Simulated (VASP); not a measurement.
Crystal: MnRh.

```
CELL_PARAMETERS angstrom
2.77893 0.00000 0.00000
0.00000 2.77893 0.00000
0.00000 0.00000 3.56000
ATOMIC_POSITIONS crystal
Mn 0.00000 0.00000 0.00000
Rh 0.50000 0.50000 0.50000
```

Base run:

- Program: VASP 6.6.1
- Functional: PBE
- Potentials or basis: VASP PAW PBE potentials, release 64 (Mn_pv, Rh_pv)
- Cutoff: 520 eV
- k mesh: 12 × 12 × 9
- Occupations: fermi-dirac, width 0.05 eV
- Spin: collinear spin, typed start
- Starting moments: [4.0, 0.0] μB

Its results: band gap on the k mesh none (metal or under the smearing width); pressure 1.0 GPa; net moment 3.45 μB per cell; site moments Mn +3.28; Rh +0.08 μB.

The run is repeated on the same cell with these changes: further incar settings from ALGO = Fast; EDIFF = 1e-07; NBANDS = 25 to ALGO = Normal; EDIFF = 1e-06; NBANDS = 25; hubbard terms from none to Mn d U = 3.0 eV. What comes out?

Band gap on the k mesh none (metal or under the smearing width); pressure 16.3 GPa; net moment 4.28 μB per cell; site moments Mn +4.10; Rh +0.04 μB.

Caveats: the U is typed as a test and isn't derived for this compound (some runs).

Wall time of the runs with 2 atoms in the input: PBE+U single point, 1.7 min; PBE single point, 2.3 min. They ran on one MPI rank of AMD EPYC 9R45 (Zen 5). Launch command: `mpirun -np 1 vasp_std > vasp.out`. This isn't a like-for-like benchmark. The hosts were shared, so the times are rough.
